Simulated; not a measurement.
Runs of the program on CoPd. It takes space group R-3m (No. 166, trigonal). Conventional cell: a = 2.692 Å, b = 2.692 Å, c = 12.882 Å, α = 90.00°, β = 90.00°, γ = 120.00°. Pd (site symmetry -3m) is surrounded by 6 Co at 2.65 Å and 6 Pd at 2.69 Å. Co (site symmetry -3m) is surrounded by 6 Pd at 2.65 Å and 6 Co at 2.69 Å. The cell comes from a database or a generator and needn't be the stable form of this composition.

| spin | fixed moment (μB) | k mesh | gap on the mesh (eV) | pressure (GPa) | moment (μB) |
| --- | --- | --- | --- | --- | --- |
| collinear, ferromagnetic start | 2.0 | 10 × 10 × 10 | - | -10.3 | 2.00 |
| collinear, ferromagnetic start | 0.5 | 10 × 10 × 10 | - | (b) | 0.50 |
| collinear, program default start | 0.0 | 10 × 10 × 10 | - | -15.4 | 0.00 |
| collinear, ferromagnetic start | 2.5 | 10 × 10 × 10 | - | -8.8 | 2.50 |
| collinear, random start | - | 11 × 11 × 11 | none | -10.1 | 2.19 |
| collinear, ferromagnetic start | - | 11 × 11 × 11 | none | -10.1 | 2.19 |
| collinear, ferromagnetic start | 4.0 | 10 × 10 × 10 | - | (a) | 4.00 |
| off | - | 11 × 11 × 11 | none | -15.4 | - |
| collinear, ferromagnetic start | 3.0 | 10 × 10 × 10 | - | -5.8 | 3.00 |
| collinear, ferromagnetic start | 1.0 | 10 × 10 × 10 | - | -13.5 | 1.00 |
| collinear, ferromagnetic start | 1.5 | 10 × 10 × 10 | - | -11.8 | 1.50 |

Alike in all rows: task single point; level PBEsol; potentials or basis built-in PAW; cell as given; cutoff (eV) 420; smearing fermi-dirac 0.05 eV.

Problem. Fill in the values left out.

Solution. (a) 3.0; (b) -14.9.

Caveats: the PAW data sets come from PBE, with cores solved anew for the run's functional, which leaves a small shift of forces and pressure; the total moment is fixed, so each spin has its own Fermi level (some runs); the thresholds are loose for stress (some runs).

A k mesh can miss the band edges, and the runs leave out spin-orbit coupling on Pd.

A gap of «none» marks a metal or a gap under the smearing width.

Cost: 11 timed runs behind this (PBEsol single point; inputs of 2 atoms) took 1.6 to 10 s of wall time each (median 5.8 s), on 2 threads of Intel Xeon Platinum 8488C (Sapphire Rapids). Launch command: `dft run input.yaml --threads 2 --pin off --max-ram 5632MiB --backend cpu --events-out ev --progress --plain --runs-dir out`. The hosts were shared, and the program was a development build.
